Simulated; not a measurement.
Runs of the program on NiTe2 (Melonite). It takes space group P-3m1 (No. 164, trigonal). The conventional cell has a = 3.861 Å, b = 3.861 Å, c = 5.297 Å, α = 90.00°, β = 90.00°, γ = 120.00°. Te (site symmetry 3m) has 3 Ni at 2.59 Å as nearest neighbours. Around Ni (site symmetry -3m) lie 6 Te at 2.59 Å.

```tsv
level	U	gap on the mesh (eV)	pressure (GPa)	moment (μB)	largest force (eV/Å)
PBEsol+U	Ni d U = 6 eV	none	(b)	0.33	0.18
PBEsol+U	Ni d U = 4 eV	none	-3.3	0.21	0.22
PBEsol	-	none	(a)	0.00	0.22
PBEsol+U	Ni d U = 2 eV	none	-3.3	0.00	0.22
```

Alike in all rows: task density of states; potentials or basis all-electron LAPW, scalar-relativistic; spin collinear, ferromagnetic start; cell as given; k mesh 8 × 8 × 5; cutoff (eV) 270; smearing fermi-dirac 0.05 eV; basis error allowed 0.002 eV/atom.

Task: Fill in the values left out.

Result: (a) -3.1; (b) -2.8.

Caveats: the density of states is complete only up to the lowest level of the last band computed; the magnetic state may not be the lowest (some runs); U is the effective U less J, on atomic orbitals that reach past the spheres (some runs); the U is typed as a test and isn't derived for this compound (some runs); the starting moments weren't kept (some runs).

A k mesh can miss the band edges, and the runs leave out spin-orbit coupling on Te.

A gap of «none» marks a metal or a gap under the smearing width.

Run times: 4 timed runs behind this (inputs of 3 atoms) took 16 to 34 s of wall time each, on 4 threads of Arm Neoverse V2. Launch command: `dft run input.yaml --threads 4 --pin off --max-ram 12288MiB --backend cpu --events-out ev --progress --plain --runs-dir out`. The hosts were shared, so the times are rough. The program was a development build.
